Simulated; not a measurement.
# Telling polymorphs of Rb₃MgH₅ apart by ⁸⁵Rb

All values are calculated (DFT, PBE, plane waves and PAW, scalar-relativistic, 420 eV cutoff), not measured. Q(⁸⁵Rb) = 276.0 mb, I = 5/2. The cells come from the Materials Project (computed, not necessarily observed phases), with the atoms as given. Spin–orbit coupling is left out.

(1) A calculated ⁸⁵Rb parameter set reads: |C_Q| = 14.4 MHz, η = 0.00 (share 33 %); |C_Q| = 23.8 MHz, η = 0.35 (share 67 %). Which structure does it belong to?
A.
Rb3MgH5
Space group I4/mcm (No. 140); a = 8.0247, c = 12.3238 Å.

```csv
site,Wyckoff,site symmetry,x,y,z
Rb1,8h,m.2m,0.6856,0.1856,0.0000
Rb5,4a,422,0.0000,0.0000,0.2500
Mg,4b,-42m,0.5000,0.0000,0.2500
H9,16l,..m,0.6291,0.1291,0.3419
H17,4c,4/m..,0.0000,0.0000,0.5000
```
B.
Rb3MgH5
```cif
data_Rb3MgH5
_symmetry_space_group_name_H-M 'P4/ncc:1'
_symmetry_Int_Tables_number 130
_cell_length_a 8.0716
_cell_length_b 8.0716
_cell_length_c 12.3289
_cell_angle_alpha 90.000
_cell_angle_beta 90.000
_cell_angle_gamma 90.000
loop_
_atom_site_label
_atom_site_type_symbol
_atom_site_symmetry_multiplicity
_atom_site_Wyckoff_symbol
_atom_site_fract_x
_atom_site_fract_y
_atom_site_fract_z
Rb1 Rb 4 c 0.0000 0.5000 0.4882
Rb5 Rb 8 f 0.6871 0.6871 0.7500
Mg Mg 4 b 0.0000 0.0000 0.5000
H17 H 4 c 0.0000 0.5000 0.7291
H21 H 16 g 0.4008 0.6531 0.5919
```

Answers

(1) B. Rb3MgH5 in P4/ncc gives |C_Q| = 14.4 MHz, η = 0.00 (share 33 %); |C_Q| = 23.8 MHz, η = 0.35 (share 67 %); there Rb has 10 H at 2.97–3.69 Å or 8 H at 2.90–3.44 Å. Rb3MgH5 in I4/mcm gives |C_Q| = 18.3 MHz, η = 0.00 (share 33 %); |C_Q| = 24.8 MHz, η = 0.44 (share 67 %); there Rb has 10 H at 3.08–3.35 Å or 8 H at 2.87–3.22 Å.

Timing: of two timed runs behind this (inputs of 18 to 36 atoms), the shorter took 26 s of wall time and the longer 53 s, on one thread of Arm Neoverse V2 or Intel Xeon 6975P-C (Granite Rapids). Launch command: `dft run input.yaml --threads 1 --pin off --max-ram 2560MiB --backend cpu --events-out ev --progress --plain --runs-dir out`. The hosts were shared, so the times are rough. The program was a development build.
